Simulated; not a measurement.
## A series in volume scale on LiIn

Results calculated with an electronic-structure code, not measured. Periodic Kohn-Sham DFT of a crystal at fixed atoms, scaled to volume_scale times the given cell; pressure positive in compression, energy less spherical unpolarised free atoms, largest_vzz the field gradient of largest size among the nuclei.

The cell before it is scaled or strained (space group Fd-3m, No. 227):
```
CELL_PARAMETERS angstrom
0.00000 3.39300 3.39300
3.39300 0.00000 3.39300
3.39300 3.39300 0.00000
ATOMIC_POSITIONS crystal
Li 0.00000 0.00000 0.00000
Li 0.25000 0.25000 0.25000
In 0.50000 0.50000 0.50000
In 0.75000 0.75000 0.75000
```

Settings of every row: method frozen-core PAW; functional PBEsol; relativity scalar; k mesh 9x9x9; filling fermi-dirac; smearing width 0.03 eV; wave cutoff 420 eV; paw set soft_2.

Atom start moment: 0 on all atoms.

Limits: PAW files made with PBE.

```csv
row,volume scale,V (Å³/atom),pressure (GPa)
1,0.94,18.359,2.58
2,0.98,19.14,0.668
3,1,19.531,?
4,1.01,19.726,-0.49
5,1.04,20.312,-1.466
```

Question: what pressure should row 3 give?

Worked fit of pressure. Take u = (V_r/V)^(2/3) − 1 with V_r = 19.433 Å³ an atom, which is twice the finite (Eulerian) strain; such expansions in the strain, on which the Birch-Murnaghan equation of state is built, carry the rest volume and the bulk modulus. The shown rows have u = 0.03863, 0.01018, -0.00993, -0.02906. Least squares give pressure = 0.0625 + 57.952 × u + 186.18 × u² GPa; a straight line predicts inner rows, each left out in turn, worse (root mean square 0.14 against 0.0094 GPa). The rows lie off it by 0.001, -0.004, 0.005, -0.002 (root mean square 0.0034 GPa). The pressure vanishes at u = -0.0011, or V = 19.46 Å³ an atom, and there the bulk modulus at fixed shape and fractions is B = −V dP/dV = (2/3)(1 + u) dP/du = 38.3 GPa. The withheld row has u = -0.00335, so the fit gives 0.0625 + 57.952 × (-0.00335) + 186.18 × (-0.00335)² = -0.130 GPa.

The calculation gave -0.125 GPa. The fit lies 0.005 GPa (4 % of the value, 0.12 % of the column's range) below it; its largest miss of a shown row is 0.005 GPa.

Cost: 5 timed runs behind this (inputs of 4 atoms) needed 5.4 to 38 s of wall time each (median 5.9 s), on one thread of Arm Neoverse V1. Launch command: `dft run input.yaml --threads 1 --pin off --max-ram 4096MiB --backend cpu --events-out ev --progress --plain --runs-dir out`. The hosts were shared, so the times are rough. The program was a development build.
